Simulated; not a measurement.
## CdS: stiffness from a series of strains

```yaml
crystal:
  lattice:
    - [0.00000, 2.94295, 2.94295]
    - [2.94295, 0.00000, 2.94295]
    - [2.94295, 2.94295, 0.00000]
  atoms:
    - { symbol: Cd, position: [0.00000, 0.00000, 0.00000] }
    - { symbol: S, position: [0.75000, 0.75000, 0.75000] }
```

Atoms are numbered in the order listed.

Structure from Materials Project entry mp-2469 (possibly hypothetical), not relaxed further.

The calculation used an electronic-structure code, DFT, PBE, all-electron LAPW, scalar-relativistic.

The runs use a Γ-centred 7×7×7 k mesh, Fermi–Dirac smearing of 0.02 eV, basis error target 0.5 meV/atom, no spin polarisation.

The strain is applied along the Cartesian axes of the cell as listed (the other components stay zero). Fractional coordinates are held (clamped ions).

σ is the change of stress from the unstrained cell, whose pressure is 1.19 GPa (positive in compression); in σ tension is positive, so slopes are stress–strain coefficients at that pressure.

Only quantities that a quadratic follows smoothly over the whole series are listed; rougher ones are left out.

| εxx = εyy | σzz (GPa) | σxx (GPa) |
| --- | --- | --- |
| -0.0300 | -3.76 | -4.23 |
| -0.0200 | -2.37 | -2.70 |
| 0.0000 | 0.00 | 0.00 |
| 0.0100 | 0.99 | 1.19 |
| 0.0200 | 1.88 | 2.27 |
| 0.0300 | 2.66 | 3.27 |

(1) Fit the series and read off the stiffness at zero strain.

(2) One run, at εxx = εyy = -0.0100, is withheld. Predict its row.

Results:

(1) Least-squares fits y = p0 + p1 x + p2 x² to the rows give σzz (GPa): p1 = 107, p2 = -600; σxx (GPa): p1 = 125, p2 = -530. So 2 C12 = 107 GPa and C11 + C12 = 125 GPa.

(2) The fits give -1.13, -1.30; the run gave -1.12, -1.29.

Run times: 7 timed runs behind this (inputs of 2 atoms) took 14 to 20 s of wall time each (median 17 s), on one thread of Intel Xeon Platinum 8488C (Sapphire Rapids), where recorded. Launch command of the longest: `dft run input.yaml --threads 1 --pin off --max-ram 3072MiB --backend cpu --events-out ev --progress --plain --runs-dir out`. Some hosts were shared with other jobs. The program was a development build.
